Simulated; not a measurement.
**Calculated ¹⁷O NMR of the central transition for YPO4**

Cell: a structure deposited in the COD whose atoms were relaxed with PBE, the cell held.

```cif
data_YPO4
_symmetry_space_group_name_H-M 'I4_1/amd:1'
_symmetry_Int_Tables_number 141
_cell_length_a 6.8620
_cell_length_b 6.8620
_cell_length_c 6.1740
_cell_angle_alpha 90.000
_cell_angle_beta 90.000
_cell_angle_gamma 90.000
loop_
_atom_site_label
_atom_site_type_symbol
_atom_site_symmetry_multiplicity
_atom_site_Wyckoff_symbol
_atom_site_fract_x
_atom_site_fract_y
_atom_site_fract_z
Y Y 4 a 0.0000 0.0000 0.0000
P P 4 b 0.0000 0.0000 0.5000
O O 16 h 0.0000 0.1760 0.3412
```

One atom of each set is listed; the run and its k-mesh use a cell of 12 atoms with edges of 5.75, 5.75, 5.75 Å.

All values are calculated (DFT, PBE, plane waves and PAW, scalar-relativistic, 420 eV cutoff, Γ-centred 5×5×5 k-points, Fermi–Dirac smearing 0.02 eV), not measured.

¹⁷O has I = 5/2 and Q = -25.58 mb (Pyykkö 2018); at 14.1 T its Larmor frequency is ν₀ = 81.4 MHz. Only the quadrupole interaction is simulated: positions count from each site's isotropic chemical shift, and J coupling is left out, as are shift anisotropy and dipolar coupling, which fast spinning averages.

Question: Simulate the second-order pattern (fast magic-angle spinning, Gaussian broadening 0.3 kHz) of site O (1 P at 1.56 Å, 2 Y at 2.29–2.43 Å).

Answer: The calculation gives C_Q = -5.82 MHz and η = 0.15, so ν_Q = 0.873 MHz and the centre of gravity lies at -30.9 ppm (-2.52 kHz).

(offset (kHz), height): (-6.536, 0), (-6.335, 2), (-6.134, 6), (-5.932, 7), (-5.731, 7), (-5.530, 7), (-5.329, 8), (-5.127, 8), (-4.926, 8), (-4.725, 8), (-4.524, 9), (-4.322, 16), (-4.121, 40), (-3.920, 67), (-3.719, 87), (-3.517, 77), (-3.316, 62), (-3.115, 56), (-2.914, 53), (-2.712, 52), (-2.511, 52), (-2.310, 52), (-2.109, 54), (-1.907, 57), (-1.706, 63), (-1.505, 74), (-1.304, 95), (-1.102, 100), (-0.901, 78), (-0.700, 46), (-0.499, 10), (-0.297, 0)

At O V_zz points along its shortest bond, to P (within 5°).

Without spin–orbit coupling (the program notes it for Y) the gradients can shift by some per cent, and by up to a factor of two, as the program warns. The database positions were far from equilibrium, so the relaxed structure may not be the compound's real one.

The relaxation (6 steps) took 36 s of wall time (36 s of CPU time) and 0.49 GiB at its peak, on 1 thread of Arm Neoverse V2 (aarch64; 8 cores open to the job, memory cap 2.5 GiB, no GPU), a shared host with a load of 0.2 a core.
